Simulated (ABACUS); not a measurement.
NiO: equation of state with RPBE

NiO:

```xyz
2
Lattice="0.0000 2.0859 2.0859 2.0859 0.0000 2.0859 2.0859 2.0859 0.0000" Properties=species:S:1:pos:R:3 pbc="T T T"
Ni    0.0000    0.0000    0.0000
O     2.0859    2.0859    2.0859
```

```json
{
 "Program": "ABACUS 3.10.1",
 "Task": "equation of state",
 "Functional": "RPBE",
 "Potentials or basis": "PseudoDojo NC SR 0.5 PBE standard",
 "Cutoff": "1333 eV",
 "Density cutoff": "5333 eV",
 "Basis": "plane waves",
 "k mesh": "9 × 9 × 9",
 "Occupations": "fermi-dirac, width 0.05 eV",
 "Spin": "collinear spin, ferromagnetic start",
 "Starting moments": "[1.0, 0.0] μB",
 "Radial cutoff of the potentials (pseudo_rcut)": "10 bohr",
 "SCF threshold on the density": "1e-08",
 "Max SCF steps": "100",
 "Eigensolver": "dav",
 "Mixing": "broyden",
 "Mixing share": "0.4",
 "Symmetry key": "1"
}
```

```yaml
Equilibrium_volume: "9.67 Å³/atom (rough: see the caveat)"
Bulk_modulus: 172 GPa (rough)
```

Energy against volume, from the lowest point:
```csv
volume (Å³/atom),energy (meV/atom)
8.531,86.33
8.894,37.77
9.257,10.05
9.620,0.00
```

All runs of the series together: 60 s on 4 threads of Intel(R) Xeon(R) Platinum 8488C (Sapphire Rapids), with other jobs on the host.

Caveat: the minimum lies near or beyond the end of the volumes run; the potentials were made for another functional, which shifts forces and pressure.
